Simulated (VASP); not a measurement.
# Al2O3 (R-3) in VASP: a series of runs

One crystal, Al2O3, is run at these levels: PBE, LDA; tasks: band structure.

All numbers are computed with VASP 6.6.1; they aren't measurements. Logs are shortened: lines on timing, memory, paths and dates and some standing lists are left out, and cuts for length are marked.

## Step 1: The crystal as given

Symmetry: R-3, No. 148, trigonal system. Conventional cell: a = 4.798 Å, b = 4.798 Å, c = 13.388 Å, α = 90.00°, β = 90.00°, γ = 120.00°. Al (site symmetry 3) has 6 O at 1.83 to 2.00 Å as nearest neighbours. Around Al (site symmetry -3) lie 6 O at 1.92 Å. Around Al (site symmetry -3) lie 6 O at 1.91 Å. Around O (site symmetry 1) lie 4 Al at 1.83 to 2.00 Å.

Measurements of this composition are mostly on another form, of space group No. 167.

## Step 2: Band structure, PBE

POSCAR reads:

```
Al2O3
1.0
    2.3988000139      1.3849478338      4.4627087000
   -2.3988000139      1.3849478338      4.4627087000
    0.0000000000     -2.7698956675      4.4627087000
Al O
4 6
Direct
    0.6931981500      0.6931981500      0.6931981500
    0.3068018500      0.3068018500      0.3068018500
    0.5000000000      0.5000000000      0.5000000000
    0.0000000000      0.0000000000      0.0000000000
    0.1079725200      0.3960377100      0.7203614700
    0.2796385300      0.8920274800      0.6039622900
    0.6039622900      0.2796385300      0.8920274800
    0.3960377100      0.7203614700      0.1079725200
    0.7203614700      0.1079725200      0.3960377100
    0.8920274800      0.6039622900      0.2796385300
```

INCAR.step1 reads:

```
PREC = Accurate ; ENCUT = 520
EDIFF = 1E-7 ; ISMEAR = -1
SIGMA = 0.05 ; LREAL = F
LASPH = T ; NELM = 60
ALGO = Normal ; ISIF = 2
LWAVE = F ; LCHARG = T
GGA = PE
```

KPOINTS.step1 reads:

```
regular mesh
0
Gamma
  7 7 7
```

INCAR.step2 reads:

```
PREC = Accurate ; ENCUT = 520
EDIFF = 1E-7 ; ISMEAR = 0
SIGMA = 0.05 ; LREAL = F
LASPH = T ; NELM = 60
ALGO = Normal ; ISIF = 2
LWAVE = F ; LCHARG = F
GGA = PE ; ICHARG = 11
```

KPOINTS.step2 reads:

```
path GLB1,BZGX,QFP1Z,LP
20
line-mode
reciprocal
 0.0000000000  0.0000000000  0.0000000000  G
 0.5000000000  0.0000000000  0.0000000000  L

 0.5000000000  0.0000000000  0.0000000000  L
 0.5000000000  0.2308730922 -0.2308730922  B1

 0.7691269078  0.5000000000  0.2308730922  B
 0.5000000000  0.5000000000  0.5000000000  Z

 0.5000000000  0.5000000000  0.5000000000  Z
 0.0000000000  0.0000000000  0.0000000000  G

 0.0000000000  0.0000000000  0.0000000000  G
 0.3654365461  0.0000000000 -0.3654365461  X

 0.6345634539  0.3654365461  0.0000000000  Q
 0.5000000000  0.5000000000  0.0000000000  F

 0.5000000000  0.5000000000  0.0000000000  F
 0.6345634539  0.6345634539  0.2308730922  P1

 0.6345634539  0.6345634539  0.2308730922  P1
 0.5000000000  0.5000000000  0.5000000000  Z

 0.5000000000  0.0000000000  0.0000000000  L
 0.7691269078  0.3654365461  0.3654365461  P
```

Potentials or basis: VASP PAW PBE potentials, release 64 (Al, O).

Started as:

```bash
$ cat potpaw_PBE.64/Al/POTCAR potpaw_PBE.64/O/POTCAR > POTCAR
$ cp INCAR.step1 INCAR
$ cp KPOINTS.step1 KPOINTS
$ mpirun -np 1 vasp_std > vasp.out
$ cp INCAR.step2 INCAR
$ cp KPOINTS.step2 KPOINTS
$ mpirun -np 1 vasp_std > vasp.out
```

OUTCAR:

```text
PREC = Accurate
   ENCUT = 520
   EDIFF = 1E-7
   ISMEAR = 0
   LREAL = F
   LASPH = T
   NELM = 60
   ISIF = 2
   GGA = PE
   ICHARG = 11

 ion  position               nearest neighbor table
   1  0.693  0.693  0.693-   5 1.83   8 1.83   9 1.83  10 2.00   6 2.00   7 2.00   3 2.59   4 2.79
                             4 2.79   4 2.79   2 2.86   2 2.86   2 2.86   3 3.35   3 3.35   3 3.35
   2  0.307  0.307  0.307-  10 1.83   7 1.83   6 1.83   5 2.00   9 2.00   8 2.00   3 2.59   4 2.79
                             4 2.79   4 2.79   1 2.86   1 2.86   1 2.86   3 3.35   3 3.35   3 3.35
   3  0.500  0.500  0.500-   7 1.92   8 1.92   6 1.92   9 1.92   5 1.92  10 1.92   1 2.59   2 2.59
                             2 3.35   1 3.35   2 3.35   2 3.35   1 3.35   1 3.35
   4  0.000  0.000  0.000-   7 1.91   8 1.91   6 1.91   9 1.91   5 1.91  10 1.91   1 2.79   1 2.79
                             2 2.79   2 2.79   1 2.79   2 2.79
   5  0.108  0.396  0.720-   1 1.83   4 1.91   3 1.92   2 2.00
   6  0.280  0.892  0.604-   2 1.83   4 1.91   3 1.92   1 2.00
   7  0.604  0.280  0.892-   2 1.83   4 1.91   3 1.92   1 2.00
   8  0.396  0.720  0.108-   1 1.83   4 1.91   3 1.92   2 2.00
   9  0.720  0.108  0.396-   1 1.83   4 1.91   3 1.92   2 2.00
  10  0.892  0.604  0.280-   2 1.83   4 1.91   3 1.92   1 2.00

  LATTYP: Found a trigonal (rhomboedric) cell.
 ALAT       =     5.2524366679
 COS(alpha) =     0.5828459811

  Lattice vectors:

 A1 = (   2.3988000139,   1.3849478338,   4.4627087000)
 A2 = (  -2.3988000139,   1.3849478338,   4.4627087000)
 A3 = (   0.0000000000,  -2.7698956675,   4.4627087000)

Analysis of symmetry for initial positions (statically):
=====================================================================
 Subroutine PRICEL returns:
 Original cell was already a primitive cell.

 Routine SETGRP: Setting up the symmetry group for a
 trigonal (rhombohedral) supercell.

 Subroutine GETGRP returns: Found  6 space group operations
 (whereof  6 operations were pure point group operations)
 out of a pool of 12 trial point group operations.

The static configuration has the point symmetry S_6 .

Analysis of symmetry for dynamics (positions and initial velocities):
=====================================================================
 Subroutine PRICEL returns:
 Original cell was already a primitive cell.

 Routine SETGRP: Setting up the symmetry group for a
 trigonal (rhombohedral) supercell.

 Subroutine GETGRP returns: Found  6 space group operations
 (whereof  6 operations were pure point group operations)
 out of a pool of 12 trial point group operations.

The dynamic configuration has the point symmetry S_6 .

 Subroutine INISYM returns: Found  6 space group operations
 (whereof  6 operations are pure point group operations),
 and found     1 'primitive' translations

----------------------------------------------------------------------------------------

                                     Primitive cell

  volume of cell :      88.9564

  direct lattice vectors                    reciprocal lattice vectors
     2.398800014  1.384947834  4.462708700     0.208437551  0.120341476  0.074693052
    -2.398800014  1.384947834  4.462708700    -0.208437551  0.120341476  0.074693052
     0.000000000 -2.769895668  4.462708700     0.000000000 -0.240682952  0.074693052

  length of vectors
     5.252436668  5.252436668  5.252436668     0.252006618  0.252006618  0.252006618

  position of ions in fractional coordinates (direct lattice)
     0.693198150  0.693198150  0.693198150
     0.306801850  0.306801850  0.306801850
     0.500000000  0.500000000  0.500000000
     0.000000000  0.000000000  0.000000000
     0.107972520  0.396037710  0.720361470
     0.279638530  0.892027480  0.603962290
     0.603962290  0.279638530  0.892027480
     0.396037710  0.720361470  0.107972520
     0.720361470  0.107972520  0.396037710
     0.892027480  0.603962290  0.279638530

  ion indices of the primitive-cell ions
   primitive index   ion index
                 1           1
                 2           2
                 3           3
                 4           4
                 5           5
                 6           6
                 7           7
                 8           8
                 9           9
                10          10

----------------------------------------------------------------------------------------

 KPOINTS: path GLB1,BZGX,QFP1Z,LP

Interpolating k-points between supplied coordinates.

 Line segments in fractional coordinates (reciprocal lattice):
    0.000000  0.000000  0.000000  ...  0.500000  0.000000  0.000000
    0.500000  0.000000  0.000000  ...  0.500000  0.230873 -0.230873
    0.769127  0.500000  0.230873  ...  0.500000  0.500000  0.500000
    0.500000  0.500000  0.500000  ...  0.000000  0.000000  0.000000
    0.000000  0.000000  0.000000  ...  0.365437  0.000000 -0.365437
    0.634563  0.365437  0.000000  ...  0.500000  0.500000  0.000000
    0.500000  0.500000  0.000000  ...  0.634563  0.634563  0.230873
    0.634563  0.634563  0.230873  ...  0.500000  0.500000  0.500000
    0.500000  0.000000  0.000000  ...  0.769127  0.365437  0.365437

 Generated    20 points on each line segment, for a total of    180 k-points:

 Following reciprocal coordinates:
            Coordinates               Weight
  0.000000  0.000000  0.000000      0.005556
  0.026316  0.000000  0.000000      0.005556
  0.052632  0.000000  0.000000      0.005556
  0.078947  0.000000  0.000000      0.005556
  0.105263  0.000000  0.000000      0.005556
  0.131579  0.000000  0.000000      0.005556
[... 16 lines left out ...]
  0.500000  0.024302 -0.024302      0.005556
  0.500000  0.036454 -0.036454      0.005556
 [... further k-points ...]
   k-points           NKPTS =    180   k-points in BZ     NKDIM =    180   number of bands    NBANDS=     30
   number of dos      NEDOS =    301   number of ions     NIONS =     10
   total plane-waves  NPLWV =  64000
   dimension x,y,z NGX =    40 NGY =   40 NGZ =   40
   dimension x,y,z NGXF=    80 NGYF=   80 NGZF=   80
   ions per type =               4   6
   NGX,Y,Z   is equivalent  to a cutoff of  12.66, 12.66, 12.66 a.u.
   NGXF,Y,Z  is equivalent  to a cutoff of  25.32, 25.32, 25.32 a.u.
 SYSTEM =  unknown system
   PREC   = accura    normal or accurate (medium, high low for compatibility)
   ISTART =      0    job   : 0-new  1-cont  2-samecut
   ICHARG =     11    charge: 1-file 2-atom 10-const
   ISPIN  =      1    spin polarized calculation?
   LNONCOLLINEAR =      F non collinear calculations
   LSORBIT =      F    spin-orbit coupling
   LASPH  =      T    aspherical Exc in radial PAW
   ENCUT  =  520.0 eV  38.22 Ry    6.18 a.u.   9.77  9.77  9.77*2*pi/ulx,y,z
   NELM   =     60;   NELMIN=  2; NELMDL=  0     # of ELM steps
   EDIFF  = 0.1E-06   stopping-criterion for ELM
   LREAL  =      F    real-space projection
   EDIFFG = 0.1E-05   stopping-criterion for IOM
   NSW    =      0    number of steps for IOM
   IBRION =     -1    ionic relax: 0-MD 1-quasi-New 2-CG
   NFREE  =      0    steps in history (QN), initial steepest desc. (CG)
   ISIF   =      2    stress and relaxation
   ISYM   =      2    0-nonsym 1-usesym 2-fastsym
   POTIM  = 0.5000    time-step for ionic-motion
   TEBEG  =    0.0;   TEEND  =   0.0 temperature during run
   PSTRESS=    0.0 pullay stress
   NELECT =      48.0000    total number of electrons
   NUPDOWN=      -1.0000    fix difference up-down
   EMIN   =  10.00;   EMAX   =-10.00  energy-range for DOS
   EFERMI =   0.00;   METHOD = LEGACY
   ISMEAR =     0;   SIGMA  =   0.05  broadening in eV -4-tet -1-fermi 0-gaus
   EFERMI_NEDOS =   21; number of points for ismear=-14 and -15
   IALGO  =     38    algorithm
   IMIX   =      4    mixing-type and parameters
     AMIX     =   0.40;   BMIX     =  1.00
     AMIX_MAG =   1.60;   BMIX_MAG =  1.00
  volume/ion in A,a.u.               =       8.90        60.03
  Fermi-wavevector in a.u.,A,eV,Ry     =   1.332793  2.518614 24.168548  1.776338
  Thomas-Fermi vector in A             =   2.461701
   LORBIT       =      0    0 simple, 1 ext, 2 COOP (PROOUT), +10 PAW based schemes
   GGA     = PE    functional components
   LHFCALC =     F    Hartree Fock is set to
   AEXX    =    0.0000 exact exchange contribution
   IVDW    =     0    specifies the selected vdW correction
   LEPSILON=     F    determine dielectric tensor
   LRPA    =     F    only Hartree local field effects (RPA)
 non-spin polarized calculation
 Gauss-broadening in eV      SIGMA  =   0.05
  energy-cutoff  :      520.00
  volume of cell :       88.96
 maximum number of plane-waves:      2422
 NGX is ok and might be reduce to    40

 number of electron      47.9999997 magnetization

 Free energy of the ion-electron system (eV)
  ---------------------------------------------------
  ext. energy  EPLUGINS =         0.00000000
  ---------------------------------------------------
  free energy    TOTEN  =       -74.15708901 eV

  energy without entropy =      -74.15708901  energy(sigma->0) =      -74.15708901

 E-fermi :   5.7093     XC(G=0): -11.3388

 val. band max:        5.4498198129   @ k =   0.0962   0.0000  -0.0962
 cond. band min:      11.5120134696   @ k =   0.0000   0.0000   0.0000
 fundamental gap:      6.0621936567
 Fermi energy:         5.7092895836

 k-point     1 :       0.0000    0.0000    0.0000
  band No.  band energies     occupation
      1     -13.7855      2.00000
      2     -11.3921      2.00000
      3     -11.0501      2.00000
      4     -11.0501      2.00000
      5     -11.0364      2.00000
      6     -11.0364      2.00000
[... 22 lines left out ...]
     29      17.1607      0.00000
     30      17.2438      0.00000
[... 728 lines left out ...]
  band No.  band energies     occupation
      1     -12.8198      2.00000
      2     -12.4506      2.00000
      3     -11.4810      2.00000
      4     -11.1692      2.00000
      5     -10.9438      2.00000
      6     -10.8953      2.00000
[... 22 lines left out ...]
     29      16.7633      0.00000
     30      17.0376      0.00000

 [... further k-points ...]

------------------------ aborting loop because EDIFF is reached ----------------------------------------

  FORCE on cell =-STRESS in cart. coord.  units (eV):
  Direction    XX          YY          ZZ          XY          YZ          ZX
  --------------------------------------------------------------------------------------
  -------------------------------------------------------------------------------------
  Total        4.1114970      4.1114970      4.0526015     -0.0000000      0.0000000      0.0000000
  in kB       74.0514065     74.0514065     72.9906512     -0.0000003      0.0000000      0.0000000
  external PRESSURE =      73.6978214 kB  Pullay stress =       0.0000000 kB

 VOLUME and BASIS-vectors are now :
 -----------------------------------------------------------------------------
  energy-cutoff  :      520.00
  volume of cell :       88.96
      direct lattice vectors                 reciprocal lattice vectors
     2.398800014  1.384947834  4.462708700     0.208437551  0.120341476  0.074693052
    -2.398800014  1.384947834  4.462708700    -0.208437551  0.120341476  0.074693052
     0.000000000 -2.769895668  4.462708700     0.000000000 -0.240682952  0.074693052

 POSITION                                       TOTAL-FORCE (eV/Angst)
 -----------------------------------------------------------------------------------
      0.00000      0.00000      9.28062         0.000000      0.000000      0.080598
      0.00000      0.00000      4.10750         0.000000     -0.000000     -0.080598
      0.00000      0.00000      6.69406         0.000000     -0.000000     -0.000000
      0.00000      0.00000      0.00000         0.000000     -0.000000     -0.000000
     -0.69101     -1.29730      5.46401         0.004828     -0.128364      0.240622
     -1.46900     -0.05022      7.92411        -0.108752     -0.068364     -0.240622
      0.77799     -1.24708      7.92411         0.113581     -0.060000     -0.240622
     -0.77799      1.24708      5.46401        -0.113581      0.060000      0.240622
      1.46900      0.05022      5.46401         0.108752      0.068364      0.240622
      0.69101      1.29730      7.92411        -0.004828      0.128364     -0.240622
 -----------------------------------------------------------------------------------
    total drift:                               -0.000000     -0.000000      0.000000

  FREE ENERGIE OF THE ION-ELECTRON SYSTEM (eV)
  ---------------------------------------------------
  free  energy   TOTEN  =       -74.1570890134 eV

  energy  without entropy=      -74.1570890134  energy(sigma->0) =      -74.15708901
```

It took 3.7 min on 1 thread of Intel Xeon 6975P-C (Granite Rapids), shared host; peak memory 0.46 GiB.

Results:

- Band gap on the k mesh: 6.07 eV, indirect (least direct gap 6.09 eV)
- Band gap along the path: 6.06 eV, indirect (least direct gap 6.09 eV)

Levels at the corners of the path, in eV from the valence-band top:
| point | band 21 | band 22 | band 23 | band 24 | band 25 | band 26 | band 27 | band 28 |
| --- | --- | --- | --- | --- | --- | --- | --- | --- |
| Γ | -0.78 | -0.05 | -0.02 | -0.02 | 6.06 | 9.01 | 10.90 | 11.71 |
| L | -0.99 | -0.89 | -0.23 | -0.23 | 9.15 | 9.29 | 9.48 | 9.71 |
| L | -0.99 | -0.89 | -0.23 | -0.23 | 9.15 | 9.29 | 9.48 | 9.71 |
| B1 | -0.86 | -0.78 | -0.52 | -0.30 | 9.21 | 9.52 | 9.85 | 10.24 |
| B | -0.86 | -0.78 | -0.52 | -0.30 | 9.21 | 9.52 | 9.85 | 10.24 |
| Z | -0.81 | -0.81 | -0.07 | -0.07 | 8.28 | 8.39 | 10.56 | 11.58 |
| Z | -0.81 | -0.81 | -0.07 | -0.07 | 8.28 | 8.39 | 10.56 | 11.58 |
| Γ | -0.78 | -0.05 | -0.02 | -0.02 | 6.06 | 9.01 | 10.90 | 11.71 |
| Γ | -0.78 | -0.05 | -0.02 | -0.02 | 6.06 | 9.01 | 10.90 | 11.71 |
| X | -0.86 | -0.72 | -0.44 | -0.32 | 8.98 | 9.50 | 9.74 | 10.19 |
| Q | -0.86 | -0.72 | -0.44 | -0.32 | 8.98 | 9.50 | 9.74 | 10.19 |
| F | -0.88 | -0.76 | -0.44 | -0.40 | 9.36 | 9.38 | 9.97 | 10.37 |
| F | -0.88 | -0.76 | -0.44 | -0.40 | 9.36 | 9.38 | 9.97 | 10.37 |
| P1 | -0.91 | -0.74 | -0.61 | -0.32 | 9.52 | 9.54 | 9.90 | 10.27 |
| P1 | -0.91 | -0.74 | -0.61 | -0.32 | 9.52 | 9.54 | 9.90 | 10.27 |
| Z | -0.81 | -0.81 | -0.07 | -0.07 | 8.28 | 8.39 | 10.56 | 11.58 |
| L | -0.99 | -0.89 | -0.23 | -0.23 | 9.15 | 9.29 | 9.48 | 9.71 |
| P | -0.91 | -0.74 | -0.61 | -0.32 | 9.52 | 9.54 | 9.90 | 10.27 |

Caveat: the log is that of the step along the path at fixed density, whose energy, stress, charges and moments have no meaning.

(Continued in part 2 of 2.)
